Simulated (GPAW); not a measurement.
Runs of GPAW 26.7.0 on ZrGeTe. The structure is tetragonal, space group P4/nmm (No. 129). Conventional cell: a = 3.866 Å, b = 3.866 Å, c = 8.599 Å, α = 90.00°, β = 90.00°, γ = 90.00°. Te (site symmetry 4mm) has 5 Zr at 2.93 to 3.26 Å as nearest neighbours. Around Zr (site symmetry 4mm) lie 4 Ge at 2.88 Å and 5 Te at 2.93 to 3.26 Å. Ge (site symmetry -4m2) is surrounded by 4 Ge at 2.73 Å and 4 Zr at 2.88 Å. 

```csv
task,level,potentials or basis,spin,cell,band path,band points,spin axis theta (degrees),spin axis phi (degrees),soc after scf,pressure (GPa),largest force (eV/Å)
band structure,PBEsol,"PAW data sets generated in the run's folder for this functional, pw","SOC, no magnetisation",as given,"GXMGZRAZ,XR,MA",80,0,0,second variation,-1.6,0.45
relaxation of cell and atoms,PW91,"PAW data sets generated in the run's folder for this functional, pw",off,relaxed,-,-,-,-,-,-0.1,0.02
band structure,AM05,"PAW data sets generated in the run's folder for this functional, pw","SOC, no magnetisation",as given,"GXMGZRAZ,XR,MA",80,90,45,second variation,(a),0.44
band structure,LDA,"the program's PAW data sets (release 1.2.1) made for this functional, pw","SOC, no magnetisation",as given,"GXMGZRAZ,XR,MA",60,0,0,second variation,(b),0.37
```

Alike in all rows: k mesh 5 × 5 × 3; cutoff (eV) 600; smearing fermi-dirac 0.05 eV.

Question: Fill in the values left out.

Answer: (a) -2.0; (b) -3.8.

Caveats: spin-orbit coupling was added after a scalar SCF, so levels and gaps hold it while energy, forces, pressure and moments don't (some runs); the real-space grid changes only in steps as the cell moves (some runs).

Runs at the PBE level aren't shown here.

Wall times with 6 atoms in the input: LDA band structure, 2.7 min; PW91 cell relaxation, 3.3 min; AM05 band structure, 3.6 min; PBEsol band structure, 3.6 min. They ran on one thread of AMD EPYC 7B13 (Zen 3). This isn't a like-for-like benchmark. The hosts were shared with other jobs, which can slow a run.
